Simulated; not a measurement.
**WO3 (100): surface energy and levels**

Aim: for WO3, cut the (100) surface, relax it and get its surface energy and levels.

Program: an electronic-structure code. Level of theory: DFT PBE, scalar-relativistic, plane waves, PAW. These are calculated values, not measurements.

2 further runs of the same task are left out: 2 set aside as unsound or not needed.

## (1) The structure to begin with

It takes space group P4/nmm (No. 129, tetragonal). The conventional cell has a = 5.343 Å, b = 5.343 Å, c = 4.015 Å, α = 90.00°, β = 90.00°, γ = 90.00°. W (site symmetry 4mm) is surrounded by 5 O at 1.75 to 1.91 Å. O (site symmetry 2/m) has 2 W at 1.91 Å in its first shell of neighbours. O (site symmetry 4mm) has 1 W at 1.75 Å in its first shell of neighbours.

Structure file:

```
CELL_PARAMETERS angstrom
5.34298 0.00000 0.00000
0.00000 5.34298 0.00000
0.00000 0.00000 4.01460
ATOMIC_POSITIONS crystal
W 0.50000 0.00000 0.93136
W 0.00000 0.50000 0.06864
O 0.25000 0.75000 0.00000
O 0.75000 0.75000 0.00000
O 0.75000 0.25000 0.00000
O 0.25000 0.25000 0.00000
O 0.50000 0.00000 0.49502
O 0.00000 0.50000 0.50498
```

It is the result of an earlier relaxation at this level (volume 14.33 Å³/atom; gap on the mesh: 0.62 eV).

The bulk reference comes from a run made before at the same settings: -3022.0974 eV/atom.

## (2) The (100) slab

Planes are indexed in the bulk's conventional cell (P4/nmm (No. 129)), a = 5.343 Å, b = 5.343 Å, c = 4.015 Å, α = 90.00°, β = 90.00°, γ = 90.00°.

The slab is a (100) slab, 14.7 Å thick as cut, with 15 Å of vacuum; its outer planes are WO (top) and O (bottom).

The slab as cut. Its planes from the bottom up:

```
plane  atoms per cell  height over the lowest (Å)
    1              O2                        0.00
    2              WO                        1.34
    3              O2                        2.67
    4              WO                        4.01
    5              O2                        5.34
    6              WO                        6.68
    7              O2                        8.01
    8              WO                        9.35
    9              O2                       10.69
   10              WO                       12.02
   11              O2                       13.36
   12              WO                       14.69
```

## (3) The slab as cut, atoms at the bulk's places

A dipole layer in the vacuum cancels the field that periodic copies would set up if the slab's two faces differ.

input.yaml reads:

```yaml
crystal:
  lattice:
    - [4.0145958794, 0.0, 0.0]
    - [0.0, 5.3429800215, 0.0]
    - [0.0, 0.0, 29.6931950591]
  atoms:
    - { symbol: O, position: [0.0, 0.75, 0.252583125] }
    - { symbol: O, position: [0.0, 0.25, 0.252583125] }
    - { symbol: W, position: [0.0686387777, 0.0, 0.2975680114] }
    - { symbol: O, position: [0.5049758096, 0.0, 0.2975680114] }
    - { symbol: O, position: [0.0, 0.75, 0.3425528977] }
    - { symbol: O, position: [0.0, 0.25, 0.3425528977] }
    - { symbol: W, position: [0.9313612223, 0.5, 0.3875377841] }
    - { symbol: O, position: [0.4950241904, 0.5, 0.3875377841] }
    - { symbol: O, position: [0.0, 0.75, 0.4325226705] }
    - { symbol: O, position: [0.0, 0.25, 0.4325226705] }
    - { symbol: W, position: [0.0686387777, 0.0, 0.4775075568] }
    - { symbol: O, position: [0.5049758096, 0.0, 0.4775075568] }
    - { symbol: O, position: [0.0, 0.75, 0.5224924432] }
    - { symbol: O, position: [0.0, 0.25, 0.5224924432] }
    - { symbol: W, position: [0.9313612223, 0.5, 0.5674773295] }
    - { symbol: O, position: [0.4950241904, 0.5, 0.5674773295] }
    - { symbol: O, position: [0.0, 0.75, 0.6124622159] }
    - { symbol: O, position: [0.0, 0.25, 0.6124622159] }
    - { symbol: W, position: [0.0686387777, 0.0, 0.6574471023] }
    - { symbol: O, position: [0.5049758096, 0.0, 0.6574471023] }
    - { symbol: O, position: [0.0, 0.75, 0.7024319886] }
    - { symbol: O, position: [0.0, 0.25, 0.7024319886] }
    - { symbol: W, position: [0.9313612223, 0.5, 0.747416875] }
    - { symbol: O, position: [0.4950241904, 0.5, 0.747416875] }
basis:
  ecutwfc: 420
kpoints:
  mp_grid: { grid: [7, 5, 1] }
hamiltonian:
  xc: pbe
scf:
  occupations: { method: gaussian, width: 0.05 }
output:
  forces: true
  stress: true
  eigenvalues: true
efield:
  axis: 3
  dipole_correction: true
  ramp_width: 0.04
```

Started as:

```console
$ dft run input.yaml --threads 2 --pin off --max-ram 5120MiB --backend cpu --events-out ev --progress --plain --runs-dir out
```

Log:

```text
Warning: RAYON_NUM_THREADS=2 ignored (pool sized by the plan → 2); use --threads N
Engine: dft, x86_64-unknown-linux-gnu
Pseudopotentials: kind: paw
Pseudopotential: O, paw, valence charge 6, recommended cutoff 420 eV (normal), O.paw
Pseudopotential: W, paw, valence charge 14, recommended cutoff 420 eV (normal), W.paw
Functional definition: PBE
  parameter kappa = 0.804
  parameter beta = 0.06672455060314922
  exchange = pbe_x(kappa = kappa, mu = beta*pi^2/3)
  correlation = pbe_c(beta = beta)
Crystal: 24 atoms, lattice volume = 636.916 Å³
Basis set: ecut = 420 eV, 12383 PW (Γ), exchange–correlation on 54×72×400 points (8 copies of the dense FFT grid, shifted against one another)
Bands: 120, of which v1, the nominal top of the filled ones, is band 96 counted from 1 (95 counted from 0)
Symmetry: 2 space group operations
Space group: Pm (ITA 6), of the structure as read, at distance tolerance 8.6e-5 Å
k-points: 12 of 35 (time reversal used)
Non-local potential: O, projectors of the file, l = 0: 2, l = 1: 2, l = 2: 1
Non-local potential: W, projectors of the file, l = 0: 3, l = 1: 2, l = 2: 2, l = 3: 1
PAW form: soft (Blöchl's): semilocal exchange-correlation on the pseudo side does not see the compensation charge
PAW one-centre angular grid: O, 110 points (default); XC on 64 Gauss nodes
PAW one-centre angular grid: W, 590 points (default); XC on 64 Gauss nodes
Initial density: superposition of atomic densities (neutral atoms: chi_scale 0, normalization atom), corrected by the library's trained network
Initial wavefunctions: pseudopotential atomic-orbital guess
Functional: x = pbe(κ = 0.804, μ = 0.2195149727645171), c = pbe(β = 0.06672455060314922)
SCF iter   1: F=—  HF=-72521.093107 eV  |F-HF|=—  |Δ(HF+E_count)|=         —  Δρ=2.19e-2  dr2=2.30e1  ethr=1.77e-3  p=0.670 e·Å  D=1.90e-1 V/Å  ΔV_dip=-5.65 eV  dr2_dipole=1.81e1  V_vac-E_F(+/−)=3.88/9.54 eV  ⟨swp⟩=6.6  Hψ=5753  notcnv=0  defer=98
efield: sawtooth ramp at fractional position 0.9800 (placed from the atoms, in the widest stretch of the axis that holds none; the zero of the levels goes with the place), width 0.0400; the density the first Hamiltonian is built on has a dipole p = 0.670 e·Å; the dipole correction subtracts the counter field D = 1.90e-1 V/Å, which shifts the + side's vacuum level by -5.65 eV against the − side's; the planar-averaged density in the ramp window peaks in size at 5.2e-5 e/Å³
preconditioner: auto → LDOS  [metal: Δε(μ)=0.024 eV  Ē_g=10.492 eV  σ=0.050 eV  W_gap=0.27  n_scr=128 (ndim 8)  ℏωp=17.7 eV  f_vac=0.496  D(μ)=16.80/eV (n_scr^D=120)  β→1.0]
SCF iter   2: F=—  HF=-72520.762794 eV  |F-HF|=—  |Δ(HF+E_count)|=   3.30e-1  Δρ=1.48e-2  dr2=1.15e0  ethr=1.77e-3  p=0.681 e·Å  D=1.93e-1 V/Å  ΔV_dip=-5.74 eV  dr2_dipole=1.30e-3  V_vac-E_F(+/−)=3.63/9.37 eV  ⟨swp⟩=2.0  Hψ=1742  notcnv=0  defer=189
SCF iter   3: F=—  HF=-72520.691899 eV  |F-HF|=—  |Δ(HF+E_count)|=   7.09e-2  Δρ=6.97e-3  dr2=5.80e-1  ethr=6.01e-4  p=0.658 e·Å  D=1.87e-1 V/Å  ΔV_dip=-5.55 eV  dr2_dipole=7.83e-3  V_vac-E_F(+/−)=3.79/9.34 eV  ⟨swp⟩=2.0  Hψ=1800  notcnv=0  defer=189
SCF iter   4: F=—  HF=-72520.726879 eV  |F-HF|=—  |Δ(HF+E_count)|=   3.50e-2  Δρ=6.68e-3  dr2=3.60e-1  ethr=3.02e-4  p=0.656 e·Å  D=1.86e-1 V/Å  ΔV_dip=-5.53 eV  dr2_dipole=2.02e-2  V_vac-E_F(+/−)=3.79/9.32 eV  ⟨swp⟩=2.1  Hψ=2159  notcnv=0  defer=191
SCF iter   5: F=—  HF=-72520.687211 eV  |F-HF|=—  |Δ(HF+E_count)|=   3.97e-2  Δρ=2.83e-3  dr2=7.22e-2  ethr=1.88e-4  p=0.656 e·Å  D=1.86e-1 V/Å  ΔV_dip=-5.53 eV  dr2_dipole=1.05e-3  V_vac-E_F(+/−)=3.78/9.31 eV  ⟨swp⟩=2.0  Hψ=2326  notcnv=0  defer=193
SCF iter   6: F=—  HF=-72520.690791 eV  |F-HF|=—  |Δ(HF+E_count)|=   3.58e-3  Δρ=2.20e-3  dr2=4.70e-2  ethr=3.76e-5  p=0.657 e·Å  D=1.87e-1 V/Å  ΔV_dip=-5.54 eV  dr2_dipole=1.86e-3  V_vac-E_F(+/−)=3.77/9.31 eV  ⟨swp⟩=1.9  Hψ=1765  notcnv=0  defer=193
SCF iter   7: F=—  HF=-72520.691240 eV  |F-HF|=—  |Δ(HF+E_count)|=   4.49e-4  Δρ=1.60e-3  dr2=1.98e-2  ethr=2.45e-5  p=0.658 e·Å  D=1.87e-1 V/Å  ΔV_dip=-5.55 eV  dr2_dipole=5.98e-4  V_vac-E_F(+/−)=3.76/9.31 eV  ⟨swp⟩=2.0  Hψ=1578  notcnv=0  defer=193
SCF iter   8: F=—  HF=-72520.691321 eV  |F-HF|=—  |Δ(HF+E_count)|=   8.08e-5  Δρ=1.10e-3  dr2=9.58e-3  ethr=1.03e-5  p=0.659 e·Å  D=1.87e-1 V/Å  ΔV_dip=-5.56 eV  dr2_dipole=6.50e-4  V_vac-E_F(+/−)=3.76/9.31 eV  ⟨swp⟩=2.0  Hψ=1442  notcnv=0  defer=193
SCF iter   9: F=—  HF=-72520.691443 eV  |F-HF|=—  |Δ(HF+E_count)|=   1.21e-4  Δρ=6.72e-4  dr2=3.98e-3  ethr=4.99e-6  p=0.658 e·Å  D=1.87e-1 V/Å  ΔV_dip=-5.55 eV  dr2_dipole=2.15e-7  V_vac-E_F(+/−)=3.76/9.31 eV  ⟨swp⟩=2.0  Hψ=1797  notcnv=0  defer=193
SCF iter  10: F=—  HF=-72520.692020 eV  |F-HF|=—  |Δ(HF+E_count)|=   5.78e-4  Δρ=3.86e-4  dr2=1.92e-3  ethr=2.07e-6  p=0.657 e·Å  D=1.87e-1 V/Å  ΔV_dip=-5.54 eV  dr2_dipole=5.65e-4  V_vac-E_F(+/−)=3.77/9.31 eV  ⟨swp⟩=1.9  Hψ=1737  notcnv=0  defer=193
SCF iter  11: F=—  HF=-72520.692209 eV  |F-HF|=—  |Δ(HF+E_count)|=   1.89e-4  Δρ=2.48e-4  dr2=8.67e-4  ethr=9.99e-7  p=0.656 e·Å  D=1.86e-1 V/Å  ΔV_dip=-5.54 eV  dr2_dipole=3.33e-4  V_vac-E_F(+/−)=3.77/9.31 eV  ⟨swp⟩=2.0  Hψ=1697  notcnv=0  defer=193
SCF iter  12: F=—  HF=-72520.692279 eV  |F-HF|=—  |Δ(HF+E_count)|=   6.96e-5  Δρ=1.58e-4  dr2=2.32e-4  ethr=4.52e-7  p=0.656 e·Å  D=1.86e-1 V/Å  ΔV_dip=-5.53 eV  dr2_dipole=2.70e-5  V_vac-E_F(+/−)=3.77/9.30 eV  ⟨swp⟩=2.0  Hψ=1834  notcnv=0  defer=193
SCF iter  13: F=—  HF=-72520.692282 eV  |F-HF|=—  |Δ(HF+E_count)|=   3.49e-6  Δρ=4.37e-5  dr2=1.90e-5  ethr=1.21e-7  p=0.656 e·Å  D=1.86e-1 V/Å  ΔV_dip=-5.53 eV  dr2_dipole=9.00e-6  V_vac-E_F(+/−)=3.77/9.30 eV  ⟨swp⟩=2.0  Hψ=1980  notcnv=0  defer=193
SCF iter  14: F=—  HF=-72520.690463 eV  |F-HF|=—  |Δ(HF+E_count)|=   1.82e-3  Δρ=3.31e-5  dr2=1.22e-5  ethr=9.92e-9  p=0.656 e·Å  D=1.86e-1 V/Å  ΔV_dip=-5.53 eV  dr2_dipole=5.20e-6  V_vac-E_F(+/−)=3.77/9.30 eV  ⟨swp⟩=2.3  Hψ=2550  notcnv=0  defer=195
SCF iter  15: F=—  HF=-72520.690481 eV  |F-HF|=—  |Δ(HF+E_count)|=   1.75e-5  Δρ=2.35e-5  dr2=8.38e-6  ethr=6.35e-9  p=0.656 e·Å  D=1.86e-1 V/Å  ΔV_dip=-5.53 eV  dr2_dipole=2.54e-6  V_vac-E_F(+/−)=3.77/9.30 eV  ⟨swp⟩=2.0  Hψ=1937  notcnv=0  defer=195
SCF iter  16: F=—  HF=-72520.690482 eV  |F-HF|=—  |Δ(HF+E_count)|=   9.27e-7  Δρ=1.25e-5  dr2=1.32e-6  ethr=4.37e-9  p=0.656 e·Å  D=1.86e-1 V/Å  ΔV_dip=-5.53 eV  dr2_dipole=1.16e-8  V_vac-E_F(+/−)=3.77/9.30 eV  ⟨swp⟩=2.0  Hψ=1855  notcnv=0  defer=195
SCF iter  17: F=—  HF=-72520.690481 eV  |F-HF|=—  |Δ(HF+E_count)|=   3.02e-7  Δρ=7.43e-6  dr2=3.10e-7  ethr=6.85e-10  p=0.656 e·Å  D=1.86e-1 V/Å  ΔV_dip=-5.53 eV  dr2_dipole=9.03e-11  V_vac-E_F(+/−)=3.77/9.30 eV  ⟨swp⟩=2.0  Hψ=1901  notcnv=0  defer=195
SCF iter  18: F=—  HF=-72520.690482 eV  |F-HF|=—  |Δ(HF+E_count)|=   1.23e-6  Δρ=4.45e-6  dr2=1.56e-7  ethr=5.21e-11  p=0.656 e·Å  D=1.86e-1 V/Å  ΔV_dip=-5.53 eV  dr2_dipole=3.83e-9  V_vac-E_F(+/−)=3.77/9.30 eV  ⟨swp⟩=16.2  Hψ=7530  notcnv=0
SCF iter  19: F=-72520.690483 eV  HF=-72520.690483 eV  |F-HF|=1.27e-7  |Δ(HF+E_count)|=   4.38e-7  Δρ=2.59e-6  dr2=5.55e-8  ethr=5.21e-11  p=0.656 e·Å  D=1.86e-1 V/Å  ΔV_dip=-5.53 eV  dr2_dipole=1.40e-10  V_vac-E_F(+/−)=3.77/9.30 eV  ⟨swp⟩=7.0  Hψ=5154  notcnv=0
SCF 1 converged in 19 iterations: F = -72520.690483 eV  dr2 = 5.55e-8
SCF converged after 19 iterations
Free energy (F): -72520.690483 eV
Harris-Foulkes:  -72520.690483 eV  (|F-HF|=1.27e-7)
Internal energy: -72520.679407 eV  (E = F + TS)
E sigma→0 (E₀):  -72520.684945 eV
Entropy (-TS):   -0.011076 eV (-0.462 meV/atom)
Fermi energy:    0.390195 eV
Dipole field:    D = 0.186323 V/Å  (p = 0.655823 e·Å, saw-weighted, corrected)
Work function:   Φ+ = 3.7676 eV   Φ− = 9.3002 eV
Levels:          The Fermi level and band energies are counted from a zero that moves with the ramp; work functions are not
--- Per-component energies (eV) ---
  E_band       = -3278.197373
  E_kinetic    = 5796.966295
  E_local      = -180187.167886  (includes V_loc(G=0)·N_el)
  E_nonlocal   = 855.794410
  E_hartree    = 87365.220650
  E_xc         = -2901.501935
  E_vxc        = -3087.972965  (∫ρ·V_xc dr)
  E_paw        = -54211.292393  (= ΣΔE_a)
  E_vpaw       = -1380.484640  (= ΣTr[D̂ρ^β])
  E_aug_tail   = 0.043321  (compensation charges beyond the density's cutoff)
  E_efield     = 0.061097  (sawtooth field / dipole correction)
  E_vefield    = -5.850920  (∫n·V_field dr)
  E_ewald      = 70761.197035
  E_smearing   = -0.011076  (= −TS)
  E_closure    = -0.000000  (closes the sum)
  Σ components = -72520.690483   (vs F -72520.690483, Δ=0.00e0)
--- Forces (eV/Å), atoms counted from 1 ---
  atom   1  O     -0.03866608     1.07408737     0.90715345
  atom   2  O     -0.03866608    -1.07408737     0.90715345
  atom   3  W     -0.84845235     0.00000000    -3.76190835
  atom   4  O      1.41861286     0.00000000     0.16781163
  atom   5  O     -0.27969622    -0.98334403     1.24495907
  atom   6  O     -0.27969622     0.98334403     1.24495907
  atom   7  W     -0.01584185     0.00000000    -1.55224710
  atom   8  O     -0.06316847     0.00000000     0.15391352
  atom   9  O      0.12152010     0.46313685     0.63286944
  atom  10  O      0.12152010    -0.46313685     0.63286944
  atom  11  W     -0.01703975     0.00000000    -1.34276576
  atom  12  O      0.02279078     0.00000000     0.14820079
  atom  13  O     -0.10602036    -0.44153293     0.63655360
  atom  14  O     -0.10602036     0.44153293     0.63655360
  atom  15  W      0.06066998     0.00000000    -1.59696642
  atom  16  O     -0.05449242     0.00000000     0.19576306
  atom  17  O      0.19688596     0.56718742     0.89960087
  atom  18  O      0.19688596    -0.56718742     0.89960087
  atom  19  W     -0.54936874     0.00000000    -2.96847063
  atom  20  O      0.30475787     0.00000000     0.31902526
  atom  21  O     -0.14533548    -1.08013996     3.14402372
  atom  22  O     -0.14533548     1.08013996     3.14402372
  atom  23  W      1.67285839     0.00000000    -6.38457282
  atom  24  O     -1.42861118     0.00000000     1.69195534
  max |Σ_I F_I| component: 9.10e-5 eV/Å
--- Stress (GPa, compression-positive) ---
        0.111452       0.000000      -0.095985
        0.000000      -0.720280       0.000000
       -0.095985       0.000000      -1.371184
  P = ⅓ Tr σ = -0.6600 GPa (-6.600 kbar)
--- Band table (eV; the first three rows and the last of 12) ---
  k-point 0: bands = ["-75.5839", "-75.4466", "-74.9942", "-74.6384", "-74.2860", "-73.4727", "-40.1500", "-39.9608", "-39.8436", "-39.7098", "-39.6973", "-39.5930", "-39.3530", "-39.2330", "-39.2329", "-38.9852", "-38.8777", "-38.8757", "-38.6340", "-38.5279", "-38.5259", "-37.9029", "-37.7403", "-37.7263", "-19.6868", "-19.1572", "-18.7347", "-18.4111", "-18.3004", "-17.8582", "-17.7112", "-17.6619", "-17.4701", "-17.2143", "-17.1742", "-17.0444", "-16.8157", "-16.7989", "-16.4449", "-16.3649", "-15.3413", "-15.0826", "-7.4417", "-7.2380", "-6.4139", "-6.2102", "-6.0723", "-5.5373", "-5.4183", "-5.0791", "-4.8972", "-4.8393", "-4.6009", "-4.5882", "-4.5157", "-4.3370", "-4.2489", "-4.1725", "-4.0089", "-3.8812", "-3.8102", "-3.4254", "-3.3437", "-3.3009", "-3.1950", "-3.1874", "-3.1097", "-3.0109", "-2.9301", "-2.8571", "-2.6956", "-2.6826", "-2.5000", "-2.3907", "-2.2586", "-2.2261", "-2.1787", "-2.1696", "-2.1202", "-2.0032", "-1.8041", "-1.7517", "-1.6880", "-1.5431", "-1.4554", "-1.3513", "-1.2720", "-1.0065", "-0.8788", "-0.6441", "-0.5181", "-0.3682", "-0.3385", "-0.1063", "0.0181", "0.0829", "0.1479", "0.4156", "0.8733", "1.1202", "1.5928", "1.7633", "1.9243", "2.2413", "2.5421", "2.6645", "2.8892", "3.3274", "3.5062", "3.6440", "3.6682", "4.1817", "4.3759", "4.3932", "4.5264", "4.6876", "5.1266", "5.1997", "5.3388", "5.4473"]
[... 3 lines left out ...]
```

Run time: 81 s. Hardware: 2 threads of Intel Xeon Platinum 8259CL at 2.50GHz (Skylake/Cascade Lake), shared host; peak memory 1.5 GiB.

This gives work function 3.77 eV (top face), 9.30 eV (bottom face); dipole along +c 0.656 e·Å per cell.

(Continued in part 2 of 4.)
